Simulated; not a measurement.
## BaAlSi: strain energy, fitted

BaAlSi, P-6m2, a = 4.318 Å, c = 5.167 Å. The structure is a Materials Project entry; whether it is the stable form wasn't checked. The program: PBE, PAW, 420 eV, Γ-centred 12×12×8 mesh on 3 atoms, Gaussian smearing 0.10 eV; no spin polarisation. Series: biaxial strain in the a-b plane, c and atoms relaxed; x is the strain in per cent. y is the free energy over the unstrained cell, V0 = 27.818 Å³/atom.

```tsv
x (%)	y (meV/atom)
-4.5	?
-3.0	23.00
-1.5	5.50
0.0	0.00
1.5	5.04
3.0	19.16
4.5	40.79
```

Task: Fit y = c2 x² + c3 x³ to the other rows, turn c2 into a modulus, and predict the missing energy.

Result: Least squares on the rows shown. y = 2.3401 x² − 0.072189 x³. In eV per unit strain² c2 is 23.40; M is the biaxial modulus (E = M V0 ε²): 23.40 × 160.2 / (27.818) = 135 GPa. At x = -4.5 the fit asked for gives 53.97 meV/atom. The run gave 54.03 meV/atom, so the fit is 0.06 meV/atom too low, a small miss on the scale of the series.

Wall time of the runs with 3 atoms in the input, where recorded: PBE single point, 14 s; PBE cell relaxation (6 runs), 36 to 46 s each. They ran on one thread (processor not recorded). Each time covers all that its run computed. The program was a development build.
